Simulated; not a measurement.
InGaAs₂: from a migration barrier to a jump rate

The calculation used an electronic-structure code, DFT PBEsol, scalar-relativistic, plane waves, PAW. The runs took a 420 eV cutoff, a Γ-centred 4×4×4 mesh and Gaussian smearing (0.1 eV). No spin polarisation.

In a supercell of 16 sites an atom of As jumps into a neighbouring As vacancy, a = 4.00 Å from site to site in the perfect crystal, in a neutral cell. The half-way point, relaxed in its symmetry, lies 1.251 eV above the relaxed vacancy. Take it as the barrier; the order of the saddle wasn't checked, and the cell is small.

Q: With an assumed attempt frequency of 10¹³ s⁻¹, how often does the jump happen, and how fast does the vacancy diffuse?

A: Transition-state theory gives Γ = ν exp(−E/k_BT), and one such jump direction contributes Γa²/6 to the vacancy's diffusion coefficient averaged over directions:

| T (K) | E/k_BT | Γ (1/s) | Γa²/6 (cm²/s) |
| --- | --- | --- | --- |
| 300 | 48.4 | 9.6 × 10^-9 | 2.5 × 10^-24 |
| 600 | 24.2 | 3.1 × 10^2 | 8.2 × 10^-14 |
| 1000 | 14.5 | 4.9 × 10^6 | 1.3 × 10^-9 |
| 1500 | 9.7 | 6.3 × 10^8 | 1.7 × 10^-7 |

The rate reaches one jump a second at T = E/(k_B ln 10¹³) = 485 K. The number of equivalent jumps multiplies D if they link up through the crystal; a hop between two sites alone gives no long-range diffusion, which then waits on a higher barrier. In either case the atoms' own diffusion carries the vacancy concentration and a correlation factor besides. Rows above the melting point are formal, and so are rows where E/k_BT falls under about 3, since the theory needs rare jumps.

Q: How much does an error of 0.1 eV in the barrier matter?

A: It multiplies the rate by exp(0.1 eV/k_BT): 48 at 300 K and 3.2 at 1000 K, more than the usual doubt about ν at low temperature.

Cost: 2 runs of about 51 core-minutes in all, on Arm Neoverse V1 (shared hosts).